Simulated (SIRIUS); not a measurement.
# MgO2 (R-3m) in SIRIUS: further runs

The runs below take MgO2 through band structure, with LDA, PBEsol.

Program: SIRIUS 7.12.0. These are calculated values, not measurements. Logs are shortened: lines on timing, memory, paths and dates and some standing lists are left out, and cuts for length are marked. The log counts tension as positive stress, the text compression.

## Step 1: Starting point

Symmetry: R-3m, No. 166, trigonal system. Conventional cell: a = 3.210 Å, b = 3.210 Å, c = 10.482 Å, α = 90.00°, β = 90.00°, γ = 120.00°. Mg (site symmetry -3m) has 6 O at 2.11 Å as nearest neighbours. Around O (site symmetry 3m) lie 1 O at 1.49 Å.

The cell comes from a database or a generator and needn't be the stable form of this composition.

## Step 2: Band structure, LDA

The input, sirius.json:

```json
{
  "control": {
    "processing_unit": "cpu",
    "std_evp_solver_name": "lapack",
    "gen_evp_solver_name": "lapack",
    "verbosity": 2,
    "print_forces": true,
    "ortho_rf": true,
    "use_second_variation": true,
    "rmt_max": 3.0,
    "num_bands_to_print": 19,
    "save_wf": true
  },
  "parameters": {
    "electronic_structure_method": "full_potential_lapwlo",
    "xc_functionals": ["XC_LDA_X", "XC_LDA_C_PW"],
    "core_relativity": "dirac",
    "valence_relativity": "iora",
    "num_fv_states": 19,
    "smearing": "fermi_dirac",
    "smearing_width": 0.0018374661,
    "pw_cutoff": 27,
    "gk_cutoff": 5.22,
    "lmax_apw": 12,
    "lmax_rho": 8,
    "lmax_pot": 8,
    "num_mag_dims": 0,
    "auto_rmt": 0,
    "ngridk": [10, 10, 10],
    "shiftk": [0, 0, 0],
    "num_dft_iter": 80,
    "energy_tol": 1e-07,
    "density_tol": 1e-05,
    "use_symmetry": true
  },
  "settings": {"tol_ne": 1e-10},
  "iterative_solver": {"type": "exact"},
  "mixer": {"type": "anderson", "beta": 0.5, "max_history": 8},
  "unit_cell": {
    "lattice_vectors": [
      [3.0325588157, 1.7508486486, 6.6026631588],
      [-3.0325588157, 1.7508486486, 6.6026631588],
      [0.0, -3.5016972973, 6.6026631588]
    ],
    "atom_types": ["Mg", "O"],
    "atom_files": {"Mg": "Mg.json", "O": "O.json"},
    "atoms": {"Mg": [[0.0, 0.0, 0.0]], "O": [[0.571214, 0.571214, 0.571214], [0.428786, 0.428786, 0.428786]]}
  }
}
```

The input, Mg.json:

```json
{
  "name": "magnesium",
  "symbol": "Mg",
  "number": 12,
  "mass": 24.305,
  "rmin": 1e-06,
  "rmt": 1.99,
  "nrmt": 800,
  "rinf": 17.32,
  "core": "1s",
  "valence": [
    {"basis": [{"enu": -0.05, "dme": 0, "n": 0, "auto": 0}, {"enu": -0.05, "dme": 1, "n": 0, "auto": 0}]},
    {"l": 0, "n": 1, "basis": [{"enu": 0.05, "dme": 0, "n": 0, "auto": 0}]},
    {"l": 1, "n": 2, "basis": [{"enu": 0.05, "dme": 0, "n": 0, "auto": 0}]},
    {"l": 2, "n": 3, "basis": [{"enu": 0.05, "dme": 0, "n": 0, "auto": 0}]},
    {"l": 3, "n": 4, "basis": [{"enu": 0.05, "dme": 0, "n": 0, "auto": 0}]}
  ],
  "lo": [
    {"l": 0, "basis": [{"enu": 0.05, "dme": 0, "n": 0, "auto": 0}, {"enu": 0.05, "dme": 1, "n": 0, "auto": 0}]},
    {
      "l": 0,
      "basis": [{"enu": -2.6861, "dme": 0, "n": 2, "auto": 1}, {"enu": -2.6861, "dme": 1, "n": 2, "auto": 1}]
    },
    {
      "l": 0,
      "basis": [{"enu": -2.6861, "dme": 1, "n": 2, "auto": 1}, {"enu": 0.05, "dme": 0, "n": 0, "auto": 0}]
    },
    {"l": 0, "basis": [{"enu": 0.05, "dme": 0, "n": 0, "auto": 0}, {"enu": 4.0903, "dme": 0, "n": 0, "auto": 0}]},
    {"l": 1, "basis": [{"enu": 0.05, "dme": 0, "n": 0, "auto": 0}, {"enu": 0.05, "dme": 1, "n": 0, "auto": 0}]},
    {
      "l": 1,
      "basis": [{"enu": -1.4916, "dme": 0, "n": 2, "auto": 1}, {"enu": -1.4916, "dme": 1, "n": 2, "auto": 1}]
    },
    {
      "l": 1,
      "basis": [{"enu": -1.4916, "dme": 1, "n": 2, "auto": 1}, {"enu": 0.05, "dme": 0, "n": 0, "auto": 0}]
    },
    {"l": 1, "basis": [{"enu": 0.05, "dme": 0, "n": 0, "auto": 0}, {"enu": 4.6963, "dme": 0, "n": 0, "auto": 0}]},
    {"l": 2, "basis": [{"enu": 0.05, "dme": 0, "n": 0, "auto": 0}, {"enu": 0.05, "dme": 1, "n": 0, "auto": 0}]},
    {"l": 2, "basis": [{"enu": 0.05, "dme": 1, "n": 0, "auto": 0}, {"enu": 0.05, "dme": 2, "n": 0, "auto": 0}]},
    {"l": 2, "basis": [{"enu": 0.05, "dme": 0, "n": 0, "auto": 0}, {"enu": 3.9893, "dme": 0, "n": 0, "auto": 0}]},
    {"l": 3, "basis": [{"enu": 0.05, "dme": 0, "n": 0, "auto": 0}, {"enu": 0.05, "dme": 1, "n": 0, "auto": 0}]}
  ],
  "free_atom": [... radial grid and density of the free atom, the start of the SCF ...]
}
```

The input, O.json:

```json
{
  "name": "oxygen",
  "symbol": "O",
  "number": 8,
  "mass": 15.9994,
  "rmin": 1e-06,
  "rmt": 1.38,
  "nrmt": 800,
  "rinf": 11.55,
  "core": "1s",
  "valence": [
    {"basis": [{"enu": -0.05, "dme": 0, "n": 0, "auto": 0}, {"enu": -0.05, "dme": 1, "n": 0, "auto": 0}]},
    {"l": 0, "n": 1, "basis": [{"enu": -0.1671, "dme": 0, "n": 0, "auto": 0}]},
    {"l": 1, "n": 2, "basis": [{"enu": 0.05, "dme": 0, "n": 0, "auto": 0}]},
    {"l": 2, "n": 3, "basis": [{"enu": 0.05, "dme": 0, "n": 0, "auto": 0}]},
    {"l": 3, "n": 4, "basis": [{"enu": 0.05, "dme": 0, "n": 0, "auto": 0}]}
  ],
  "lo": [
    {
      "l": 0,
      "basis": [{"enu": -0.1671, "dme": 0, "n": 0, "auto": 0}, {"enu": -0.1671, "dme": 1, "n": 0, "auto": 0}]
    },
    {
      "l": 0,
      "basis": [{"enu": -0.1671, "dme": 1, "n": 0, "auto": 0}, {"enu": -0.1671, "dme": 2, "n": 0, "auto": 0}]
    },
    {
      "l": 0,
      "basis": [{"enu": -0.1671, "dme": 0, "n": 0, "auto": 0}, {"enu": 6.134, "dme": 0, "n": 0, "auto": 0}]
    },
    {"l": 1, "basis": [{"enu": 0.05, "dme": 0, "n": 0, "auto": 0}, {"enu": 0.05, "dme": 1, "n": 0, "auto": 0}]},
    {"l": 1, "basis": [{"enu": 0.05, "dme": 1, "n": 0, "auto": 0}, {"enu": 0.05, "dme": 2, "n": 0, "auto": 0}]},
    {"l": 1, "basis": [{"enu": 0.05, "dme": 0, "n": 0, "auto": 0}, {"enu": 7.2964, "dme": 0, "n": 0, "auto": 0}]},
    {"l": 2, "basis": [{"enu": 0.05, "dme": 0, "n": 0, "auto": 0}, {"enu": 0.05, "dme": 1, "n": 0, "auto": 0}]},
    {"l": 2, "basis": [{"enu": 0.05, "dme": 1, "n": 0, "auto": 0}, {"enu": 0.05, "dme": 2, "n": 0, "auto": 0}]},
    {"l": 2, "basis": [{"enu": 0.05, "dme": 0, "n": 0, "auto": 0}, {"enu": 8.2416, "dme": 0, "n": 0, "auto": 0}]},
    {"l": 3, "basis": [{"enu": 0.05, "dme": 0, "n": 0, "auto": 0}, {"enu": 0.05, "dme": 1, "n": 0, "auto": 0}]}
  ],
  "free_atom": [... radial grid and density of the free atom, the start of the SCF ...]
}
```

The input, sirius_start.json:

```json
{
  "control": {
    "processing_unit": "cpu",
    "std_evp_solver_name": "lapack",
    "gen_evp_solver_name": "lapack",
    "verbosity": 1,
    "print_forces": false,
    "ortho_rf": true,
    "use_second_variation": true,
    "rmt_max": 3.0,
    "num_bands_to_print": 19,
    "save_wf": false
  },
  "parameters": {
    "electronic_structure_method": "full_potential_lapwlo",
    "xc_functionals": ["XC_LDA_X", "XC_LDA_C_PW"],
    "core_relativity": "dirac",
    "valence_relativity": "iora",
    "num_fv_states": 19,
    "smearing": "fermi_dirac",
    "smearing_width": 0.0055123983,
    "pw_cutoff": 27,
    "gk_cutoff": 4.17,
    "lmax_apw": 12,
    "lmax_rho": 8,
    "lmax_pot": 8,
    "num_mag_dims": 0,
    "auto_rmt": 0,
    "ngridk": [4, 4, 4],
    "shiftk": [0, 0, 0],
    "num_dft_iter": 30,
    "energy_tol": 0.01,
    "density_tol": 0.05,
    "use_symmetry": true
  },
  "settings": {"tol_ne": 1e-10},
  "iterative_solver": {"type": "exact"},
  "mixer": {"type": "anderson", "beta": 0.5, "max_history": 8},
  "unit_cell": {
    "lattice_vectors": [
      [3.0325588157, 1.7508486486, 6.6026631588],
      [-3.0325588157, 1.7508486486, 6.6026631588],
      [0.0, -3.5016972973, 6.6026631588]
    ],
    "atom_types": ["Mg", "O"],
    "atom_files": {"Mg": "Mg.json", "O": "O.json"},
    "atoms": {"Mg": [[0.0, 0.0, 0.0]], "O": [[0.571214, 0.571214, 0.571214], [0.428786, 0.428786, 0.428786]]}
  }
}
```

The input, sirius_bands.json:

```json
{
  "control": {
    "processing_unit": "cpu",
    "std_evp_solver_name": "lapack",
    "gen_evp_solver_name": "lapack",
    "verbosity": 2,
    "print_forces": true,
    "ortho_rf": true,
    "use_second_variation": true,
    "rmt_max": 3.0,
    "num_bands_to_print": 19,
    "save_wf": true
  },
  "parameters": {
    "electronic_structure_method": "full_potential_lapwlo",
    "xc_functionals": ["XC_LDA_X", "XC_LDA_C_PW"],
    "core_relativity": "dirac",
    "valence_relativity": "iora",
    "num_fv_states": 19,
    "smearing": "fermi_dirac",
    "smearing_width": 0.0018374661,
    "pw_cutoff": 27,
    "gk_cutoff": 5.22,
    "lmax_apw": 12,
    "lmax_rho": 8,
    "lmax_pot": 8,
    "num_mag_dims": 0,
    "auto_rmt": 0,
    "ngridk": [10, 10, 10],
    "shiftk": [0, 0, 0],
    "num_dft_iter": 80,
    "energy_tol": 1e-07,
    "density_tol": 1e-05,
    "use_symmetry": true
  },
  "settings": {"tol_ne": 1e-10},
  "iterative_solver": {"type": "exact"},
  "mixer": {"type": "anderson", "beta": 0.5, "max_history": 8},
  "unit_cell": {
    "lattice_vectors": [
      [3.0325588157, 1.7508486486, 6.6026631588],
      [-3.0325588157, 1.7508486486, 6.6026631588],
      [0.0, -3.5016972973, 6.6026631588]
    ],
    "atom_types": ["Mg", "O"],
    "atom_files": {"Mg": "Mg.json", "O": "O.json"},
    "atoms": {"Mg": [[0.0, 0.0, 0.0]], "O": [[0.571214, 0.571214, 0.571214], [0.428786, 0.428786, 0.428786]]}
  },
  "kpoints_rel": {
    "G": [0.0, 0.0, 0.0],
    "B": [0.7864554852, 0.5, 0.2135445148],
    "B1": [0.5, 0.2135445148, -0.2135445148],
    "F": [0.5, 0.5, 0.0],
    "L": [0.5, 0.0, 0.0],
    "P": [0.7864554852, 0.3567722574, 0.3567722574],
    "P1": [0.6432277426, 0.6432277426, 0.2135445148],
    "Q": [0.6432277426, 0.3567722574, 0.0],
    "X": [0.3567722574, 0.0, -0.3567722574],
    "Z": [0.5, 0.5, 0.5]
  },
  "kpoints_path": ["G", "L", "B1"]
}
```

Potentials or basis: all-electron FP-LAPW, apw+lo standard.

The run is started by

```sh
$ OMP_NUM_THREADS=1 sirius.scf --input=sirius_start.json --output=start.json
$ OMP_NUM_THREADS=1 sirius.scf --input=sirius.json --output=output.json --task=1
$ OMP_NUM_THREADS=1 sirius.scf --input=sirius_bands.json --output=bands_out.json --task=2
```

Output:

```text
[info] SIRIUS version : 7.12.0
[info] number of MPI ranks           : 1
[info] MPI grid                      : 1 1
[info] maximum number of OMP threads : 1
[fft] FFT context for density and potential
[fft] =====================================
[fft]   plane wave cutoff                     : 27
[fft]   grid size                             : 72 72 72   total : 373248
[fft]   grid limits                           : -35 36   -35 36   -35 36
[fft]   number of G-vectors within the cutoff : 69891
[fft]   number of G-shells                    : 6346
[fft] FFT context for coarse grid
[fft] =====================================
[fft]   plane wave cutoff                     : 10.44
[fft]   grid size                             : 27 27 27   total : 19683
[fft]   grid limits                           : -13 13   -13 13   -13 13
[fft]   number of G-vectors within the cutoff : 4035
[fft]   number of G-shells                    : 418
[unit cell] lattice vectors
[unit cell]   a1 :       3.0325588157      1.7508486486      6.6026631588
[unit cell]   a2 :      -3.0325588157      1.7508486486      6.6026631588
[unit cell]   a3 :       0.0000000000     -3.5016972973      6.6026631588
[unit cell] reciprocal lattice vectors
[unit cell]   b1 :       1.0359544017      0.5981085527      0.3172045964
[unit cell]   b2 :      -1.0359544017      0.5981085527      0.3172045964
[unit cell]   b3 :      -0.0000000000     -1.1962171054      0.3172045964
[unit cell] unit cell volume :       210.34308065 [a.u.^3]
[unit cell] 1/sqrt(omega)    :         0.06895026
[unit cell] MT volume        :        55.02706040 (26.16%)
[unit cell] IT volume        :       155.31602024 (73.84%)
[unit cell] number of atom types : 2
[unit cell] type id : 0 symbol : Mg mt_radius :   1.990000 num_atoms : 1
[unit cell] type id : 1 symbol :  O mt_radius :   1.380000 num_atoms : 2
[unit cell] total number of atoms : 3
[... 437 lines left out ...]
[find] Total energy                   :    -349.18062612 (Ha),    -698.36125225 (Ry)
[find] iteration : 4, RMS (target) : 3.6631e-05 (1.0000e-05) , energy difference (target) : -2.2709e-08 (1.0000e-07)
[... 12 lines left out ...]
[find] valence_eval_sum               :     -15.17705459
[find] core_eval_sum                  :    -164.64510941
[find] kinetic energy                 :     348.42486721
[find] enuc                           :    -422.67065510
[find] <rho|V^{XC}>                   :     -41.89446842
[find] <rho|E^{XC}>                   :     -31.75854695
[find] <mag|B^{XC}>                   :       0.00000000
[find] <rho|V^{H}>                    :    -486.35256279
[find] smearing (-TS)                 :      -0.00000000
[find] SCF correction                 :      -0.00000989
[find] Total energy                   :    -349.18062612 (Ha),    -698.36125224 (Ry)
[find] Free energy (E-TS)             :    -349.18062612 (Ha),    -698.36125224 (Ry)
[find] band gap (eV)                  :       2.18105977
[find] Efermi                         :       0.17445826
[find] iteration : 5, RMS (target) : 2.7748e-06 (1.0000e-05) , energy difference (target) : 1.8400e-09 (1.0000e-07)
[find] converged after 6 SCF iterations!
[find] Charges and magnetic moments
[find] --------------------------------------------------------------------------------
[find] atom      charge    core leakage
[find] --------------------------------------------------------------------------------
[find]    0   10.358283    2.092721e-15
[find]    1    6.362816    1.712517e-06
[find]    2    6.362816    1.712517e-06
[find] total core leakage    : 3.42503364e-06
[find] interstitial charge   : 4.916081
[find] total charge          : 27.999996
[find] Energy
[find] --------------------------------------------------------------------------------
[find] valence_eval_sum               :     -15.17705459
[find] core_eval_sum                  :    -164.64510941
[find] kinetic energy                 :     348.42486721
[find] enuc                           :    -422.67065510
[find] <rho|V^{XC}>                   :     -41.89446842
[find] <rho|E^{XC}>                   :     -31.75854695
[find] <mag|B^{XC}>                   :       0.00000000
[find] <rho|V^{H}>                    :    -486.35256279
[find] smearing (-TS)                 :      -0.00000000
[find] SCF correction                 :      -0.00000989
[find] Total energy                   :    -349.18062612 (Ha),    -698.36125224 (Ry)
[find] Free energy (E-TS)             :    -349.18062612 (Ha),    -698.36125224 (Ry)
[find] band gap (eV)                  :       2.18105977
[find] Efermi                         :       0.17445826
[ground_state]
[ground_state] ==== total Forces in Ha/bohr =====
[ground_state] atom:    0, force:       0.0000000      0.0000000      0.0000000
[ground_state] atom:    1, force:      -0.0000000      0.0000000     -0.0081053
[ground_state] atom:    2, force:       0.0000000     -0.0000000      0.0081053
[ground_state] ==== contribution from density =====
[ground_state] atom:    0, force:       0.0000000      0.0000000      0.0000000
[ground_state] atom:    1, force:      -0.0000000      0.0000000     -0.0700504
[ground_state] atom:    2, force:       0.0000000     -0.0000000      0.0700504
[ground_state] ==== contribution from Hartree potential =====
[ground_state] atom:    0, force:       0.0000000      0.0000000      0.0000000
[ground_state] atom:    1, force:      -0.0000000     -0.0000000      0.2492745
[ground_state] atom:    2, force:       0.0000000      0.0000000     -0.2492745
[ground_state] ==== contribution from IBS =====
[ground_state] atom:    0, force:       0.0000000      0.0000000      0.0000000
[ground_state] atom:    1, force:       0.0000000      0.0000000     -0.1873294
[ground_state] atom:    2, force:       0.0000000     -0.0000000      0.1873294
```

Wall time 7.1 min (1 thread of Arm Neoverse V2, shared host); peak memory 1.4 GiB.

Results:

```
Free energy                                       : -9501.6889 eV
Largest force                                     : 0.417 eV/Å
Band gap on the k mesh                            : 2.18 eV, direct
Band gap along the path                           : 4.41 eV, direct
All electrons inside the program's atomic spheres : Mg 10.36; O 6.36 (radii Mg 1.99, O 1.38 bohr)
```

Forces on the atoms (eV/Å):
```
Mg   0.000  0.000  0.000
O    0.000  0.000 -0.417
O    0.000  0.000  0.417
```

Levels at the corners of the path, in eV from the valence-band top:
```
point  band 9  band 10  band 11  band 12  band 13  band 14
    Γ   -2.62    -0.12    -0.12     5.05     5.38    12.53
    L   -2.97    -0.58    -0.44     4.73     9.05    10.62
   B1   -4.01    -1.40     0.00     4.41    10.23    10.50
```

A hybrid or GW would open this gap; LDA tends to underestimate it.

## Step 3: Band structure, PBEsol

Changes to sirius.json since step 2:

```diff
@@ -15,3 +15,3 @@
     "electronic_structure_method": "full_potential_lapwlo",
-    "xc_functionals": ["XC_LDA_X", "XC_LDA_C_PW"],
+    "xc_functionals": ["XC_GGA_X_PBE_SOL", "XC_GGA_C_PBE_SOL"],
     "core_relativity": "dirac",
```

Mg.json is that of step 2.

O.json is that of step 2.

sirius_start.json is that of step 2.

Changes to sirius_bands.json since step 2:

```diff
@@ -15,3 +15,3 @@
     "electronic_structure_method": "full_potential_lapwlo",
-    "xc_functionals": ["XC_LDA_X", "XC_LDA_C_PW"],
+    "xc_functionals": ["XC_GGA_X_PBE_SOL", "XC_GGA_C_PBE_SOL"],
     "core_relativity": "dirac",
```

Potentials or basis: all-electron FP-LAPW, apw+lo standard.

The run is started by

```sh
$ OMP_NUM_THREADS=1 sirius.scf --input=sirius_start.json --output=start.json
$ OMP_NUM_THREADS=1 sirius.scf --input=sirius.json --output=output.json --task=1
$ OMP_NUM_THREADS=1 sirius.scf --input=sirius_bands.json --output=bands_out.json --task=2
```

It took 8.4 min on 1 thread of Arm Neoverse V2, shared host; peak memory 1.4 GiB.

Results (log left out):

```
Free energy                                       : -9523.0992 eV
Largest force                                     : 0.291 eV/Å
Band gap on the k mesh                            : 2.23 eV, direct
Band gap along the path                           : 4.48 eV, direct
All electrons inside the program's atomic spheres : Mg 10.35; O 6.37 (radii Mg 1.99, O 1.38 bohr)
```

Forces on the atoms (eV/Å):
```
Mg   0.000  0.000  0.000
O    0.000  0.000 -0.291
O    0.000  0.000  0.291
```

Levels at the corners of the path, in eV from the valence-band top:
```tsv
point	band 8	band 9	band 10	band 11	band 12	band 13	band 14	band 15
Γ	-2.63	-2.63	-0.12	-0.12	5.17	5.49	12.68	14.50
L	-5.37	-2.97	-0.58	-0.44	4.82	9.20	10.82	13.13
B1	-4.39	-3.99	-1.39	0.00	4.48	10.43	10.67	13.11
```
